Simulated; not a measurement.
Crystal: NiTe2 (Melonite).

```xyz
3
Lattice="3.8610 0.0000 0.0000 -1.9305 3.3437 0.0000 0.0000 0.0000 5.2970" Properties=species:S:1:pos:R:3 pbc="T T T"
Te    1.9305    1.1146    3.9727
Te    0.0000    2.2291    1.3242
Ni    0.0000    0.0000    0.0000
```

* Program: an electronic-structure code
* Task: relaxation of cell and atoms
* Functional: PBE
* Potentials or basis: built-in PAW
* Cutoff: 420 eV (not typed: the program's choice for these potentials)
* k mesh: 8 × 8 × 5
* Occupations: fermi-dirac, width 0.05 eV
* Spin: collinear spin, ferromagnetic start
* Starting moments: [0.0, 0.0, 1.0] μB

At the start: volume 22.79 Å³/atom.

Task: How do energy, volume and symmetry change on relaxing?

Result: It ends after 4 steps and the volume is 23.35 Å³/atom (+2.4 %); space group P-3m1 (No. 164, to 0.05 Å); moment 0.00 μB per cell.

The path:
| step | energy change (eV) | largest force (eV/Å) | volume (Å³) |
| --- | --- | --- | --- |
| 1 | 0.0000 | 0.0333 | 68.38 |
| 2 | -0.0058 | 0.0134 | 70.03 |
| 3 | -0.0058 | 0.0033 | 70.04 |
| 4 | -0.0062 | 0.0033 | 70.04 |

Final structure:
```
Te Ni
1.0
     3.89328    0.00000    0.00000
    -1.94664    3.37168    0.00000
     0.00000    0.00000    5.33581
Te Ni
2 1
Direct
  0.66667 0.33333 0.75504
  0.33333 0.66667 0.24496
  0.00000 0.00000 0.00000
```

Caveat: the plane-wave basis is chosen anew once the cell has moved, so the energies of steps on either side of that aren't comparable; the starting moments weren't kept.

Time and hardware: the PBE cell relaxation behind this (3 atoms in its input) needed 20 s of wall time on 2 threads of Intel Xeon 6975P-C (Granite Rapids), with a peak memory of 0.51 GiB. Launch command: `dft run input.yaml --threads 2 --pin off --max-ram 5632MiB --backend cpu --events-out ev --progress --plain --runs-dir out`. The host was shared with other jobs. The program was a development build.
